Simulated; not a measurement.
TlI: what changed settings do

The reference input for the program (plane-wave DFT with PAW):

```yaml
crystal:
  lattice:
    - [4.198, 0.0, 0.0]
    - [0.0, 4.198, 0.0]
    - [0.0, 0.0, 4.198]
  atoms:
    - { symbol: Tl, position: [0.0, 0.0, 0.0] }
    - { symbol: I, position: [0.5, 0.5, 0.5] }
basis:
  ecutwfc: 420
kpoints:
  mp_grid: { grid: [4, 4, 4] }
hamiltonian:
  xc: pbe
scf:
  occupations: { method: gaussian, width: 0.1 }
output:
  forces: true
  stress: true
  eigenvalues: true
```

Command:

```bash
dft run input.yaml --threads 1 --pin off --max-ram 1331MiB --backend cpu --events-out ev --progress --plain --runs-dir out
```

The run converges in 6 SCF iterations on 10 irreducible k-points: pressure 1.37 GPa, gap on the sampled k-points 1.68 eV.

These settings were drawn at random to show what each does; none of the numbers is a converged property of the crystal. Each trial's input is given as a difference from the reference's; energies are extrapolated to zero smearing where there is one, and pressure is positive in compression.

**Question.** Trial 1:

```diff
 hamiltonian:
-  xc: pbe
+  xc: rpbe
+relax:
+  adjacent_minimum: "off"
+  f_tol: 0.03
+  max_steps: 30
+  cell: {}
```

What happens?

**Answer.** The relaxation ends after 5 steps and 32 SCF iterations, 56.6 meV per atom in free energy under its start, at 44.35 Å³/atom: pressure -0.03 GPa, gap on the sampled k-points 2.23 eV.

**Question.** Trial 2:

```diff
-basis:
-  ecutwfc: 420
+basis: {}
 scf:
+  max_iter: 84
+relax:
+  adjacent_minimum: "off"
+  f_tol: tight
```

What happens?

**Answer.** The program refuses the input:

```text
Error: YAML parse error: error: line 23 column 10: expected `<number> [<unit>]`, got `tight`
```

Next try, with these keys changed back:

```diff
-relax:
-  adjacent_minimum: "off"
-  f_tol: tight
```

The run converges in 6 SCF iterations on 10 irreducible k-points: the reference's energy to 0.01 meV per atom, pressure 1.37 GPa, gap on the sampled k-points 1.68 eV.

**Question.** Trial 3:

```diff
 crystal:
   atoms:
-    - { symbol: I, position: [0.5, 0.5, 0.5] }
+    - { symbol: I, position: [0.5, 0.5, 0.5], spin: 5.0 }
 basis:
-  ecutwfc: 420
+  ecutwfc: 510
 kpoints:
-  mp_grid: { grid: [4, 4, 4] }
+  mp_grid: { kspacing: 1.2 }
 hamiltonian:
-  xc: pbe
+  xc: pbesol
 scf:
-  occupations: { method: gaussian, width: 0.1 }
+  occupations: { method: gaussian, width: "0.01 Ry" }
+  lower_state_search: "off"
 output:
+  populations: true
+magnetization:
+  spin_polarized: true
+  magnetic_field: [0, 0, 10]
```

How does this run end?

**Answer.** The program refuses the input:

```text
Error: inconsistent input (magnetization.magnetic_field, magnetization.spin_polarized): is a list, and a spin_polarized run has one axis for its moments and the field — type the one component along it in T, or set noncollinear: true in place of spin_polarized: true
```

Next try, with these keys changed back:

```diff
 crystal:
   atoms:
-    - { symbol: I, position: [0.5, 0.5, 0.5], spin: 5.0 }
+    - { symbol: I, position: [0.5, 0.5, 0.5] }
 scf:
-  lower_state_search: "off"
 output:
-  populations: true
-magnetization:
-  spin_polarized: true
-  magnetic_field: [0, 0, 10]
```

The run converges in 6 SCF iterations on 4 irreducible k-points: pressure 2.97 GPa, gap on the sampled k-points 1.41 eV.

**Question.** Trial 4 (volume scaled):

```diff
 crystal:
   lattice:
-    - [4.198, 0.0, 0.0]
-    - [0.0, 4.198, 0.0]
-    - [0.0, 0.0, 4.198]
+    - [3.7902545028, 0.0, 0.0]
+    - [0.0, 3.7902545028, 0.0]
+    - [0.0, 0.0, 3.7902545028]
 kpoints:
+  band_path: { path: [VBM, CBM], npoints: 5 }
 hamiltonian:
-  xc: pbe
+  xc: revpbe
 scf:
-  occupations: { method: gaussian, width: 0.1 }
+  occupations: { method: cold, width: 0.011 }
```

How does this run end?

**Answer.** The run converges in 6 SCF iterations on 10 irreducible k-points: pressure 15.83 GPa, no gap.

**Question.** Trial 5:

```diff
 basis:
-  ecutwfc: 420
+  ecutwfc: 630
 scf:
+  convergence: { dr2_threshold: "1e-11 eV" }
```

What happens?

**Answer.** The run converges in 9 SCF iterations on 10 irreducible k-points: energy 1.12 meV per atom below the reference, pressure 1.37 GPa, gap on the sampled k-points 1.68 eV.

**Question.** Trial 6:

```diff
 basis:
-  ecutwfc: 420
+  ecutwfc: "15 Ry"
 scf:
+  lower_state_search: "off"
+  max_iter: 80
+  convergence: { dr2_threshold: "1e-5 eV" }
```

How does this run end?

**Answer.** The run converges in 6 SCF iterations on 10 irreducible k-points: energy 5.67 eV per atom above the reference, pressure -0.44 GPa (unreliable at so low a cutoff), gap on the sampled k-points 1.85 eV. It warns that the cutoff lies under the recommended one, 420 eV for these potentials; that the SCF threshold is loose for the forces; that the SCF threshold is loose for the stress.

Wall-clock times with 2 atoms in the input, where recorded: PBEsol single point, 1.8 s; PBE single point (4 runs), 1.4 to 4.4 s each; revPBE single point, 8.9 s; RPBE cell relaxation, 13 s. They ran on one thread (processor not recorded). Each time covers all that its run computed. The program was a development build.
